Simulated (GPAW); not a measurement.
Wanted: an ASE script for a GPAW 26.7.0 run.

```yaml
Task: phonons
Functional: PBEsol
Dispersion: D4
Potentials_or_basis: PAW data sets generated in the run's folder for this functional
Cutoff: 510 eV
Basis: pw
k_mesh: 8 × 8 × 8
Occupations: fermi-dirac, width 0.05 eV
Spin: no spin polarisation
Maxiter: 150
Convergence: density=1e-06 eigenstates=1e-09
Supercell: 1 × 1 × 1
Supercell_k_mesh: 8 × 8 × 8
Displacement: 0.03
Relaxed_first: cell
Ecut_relax: 600
```

InTe:

```
Te In
1.0
     0.00000    3.08000    3.08000
     3.08000    0.00000    3.08000
     3.08000    3.08000    0.00000
Te In
1 1
Direct
  0.50000 0.50000 0.50000
  0.00000 0.00000 0.00000
```

One way to write it, as run:

run.py

```python
import json
import numpy as np
from ase import Atoms
from ase.calculators.mixing import SumCalculator
from ase.constraints import FixSymmetry
from ase.filters import FrechetCellFilter
from ase.io import write
from ase.optimize import BFGS
from dftd4.ase import DFTD4
from phonopy import Phonopy
from phonopy.structure.atoms import PhonopyAtoms
from gpaw import GPAW, PW, setup_paths

setup_paths.insert(0, '.')

atoms = Atoms(['Te', 'In'],
              cell=[[0.0, 3.08, 3.08],
                    [3.08, 0.0, 3.08],
                    [3.08, 3.08, 0.0]],
              scaled_positions=[[0.5, 0.5, 0.5],
                                [0.0, 0.0, 0.0]],
              pbc=True)

calc = GPAW(mode=PW(600),
            xc='PBEsol',
            kpts={'size': (8, 8, 8), 'gamma': True},
            occupations={'name': 'fermi-dirac', 'width': 0.05},
            nbands=18,
            convergence={'density': 1e-06, 'eigenstates': 1e-09},
            maxiter=150,
            txt='gpaw.txt')
atoms.calc = SumCalculator([calc, DFTD4(method='pbesol')])
atoms.set_constraint(FixSymmetry(atoms))
BFGS(FrechetCellFilter(atoms), trajectory='relax.traj', logfile='-').run(fmax=0.005, steps=40)
atoms.set_constraint()
energy = atoms.get_potential_energy()
forces = atoms.get_forces()
stress = atoms.get_stress()
calc.write('gs.gpw')
write('result.traj', atoms)
print('Cell:', atoms.cell.cellpar().round(4))
print(atoms.get_scaled_positions().round(5))

def force_constants(scale):
    unit = PhonopyAtoms(symbols=atoms.get_chemical_symbols(), cell=atoms.cell[:] * scale**(1 / 3),
                        scaled_positions=atoms.get_scaled_positions())
    ph = Phonopy(unit, supercell_matrix=np.diag([1, 1, 1]), primitive_matrix=np.eye(3), symprec=1e-4)
    ph.generate_displacements(distance=0.03)
    forces = []
    for i, sc in enumerate(ph.supercells_with_displacements):
        a = Atoms(sc.symbols, cell=sc.cell, scaled_positions=sc.scaled_positions, pbc=True)
        c = GPAW(mode=PW(510),
                 xc='PBEsol',
                 kpts={'size': (8, 8, 8), 'gamma': True},
                 occupations={'name': 'fermi-dirac', 'width': 0.05},
                 nbands=18,
                 convergence={'density': 1e-06, 'eigenstates': 1e-09},
                 maxiter=150,
                 txt=f'disp-{scale:.3f}-{i:02d}.txt')
        a.calc = SumCalculator([c, DFTD4(method='pbesol')])
        f = a.get_forces()
        forces.append(f - f.mean(axis=0))
        print(f'displacement {i}: drift', f.mean(axis=0).round(5), flush=True)
    ph.forces = forces
    ph.produce_force_constants()
    ph.symmetrize_force_constants()
    return ph

qpoints = [[0.0, 0.0, 0.0]]
results = {}
for scale in [1.0]:
    ph = force_constants(scale)
    ph.run_qpoints(qpoints)
    nu = ph.qpoints.frequencies * 33.35641  # THz to cm^-1
    results[f'{scale:.3f}'] = nu.tolist()
    for qp, f in zip(qpoints, nu):
        print(scale, np.round(qp, 4), f.round(2))
json.dump(results, open('phonons.json', 'w'))
```

Potentials or basis: PAW data sets generated in the run's folder for this functional, pw.

Run with:

```console
$ gpaw-setup -f PBEsol In Te
$ OMP_NUM_THREADS=1 python run.py
```

Results of the run:

```json
{
 "Relaxed volume": "28.33 Å³/atom",
 "Relaxed cell": "a = 4.311 Å, b = 4.311 Å, c = 4.311 Å, α = 60.00°, β = 60.00°, γ = 60.00°",
 "Space group after relaxing (to 0.05 Å)": "Fm-3m (No. 225)",
 "Pressure after relaxing": "0.0 GPa",
 "Band gap on the k mesh": "none (metal or under the smearing width)",
 "Highest phonon frequency at Γ": "95 cm⁻¹",
 "Dispersion energy per atom": "-0.256 eV"
}
```

Caveat: the cutoff is short for stress and forces, so pressures can be off by a GPa or more; pairwise dispersion overbinds metals, which lowers pressure and volume.

Wall time 120 s on 1 thread of AMD EPYC 7B13 (Zen 3), on a shared host, peak memory 0.38 GiB.
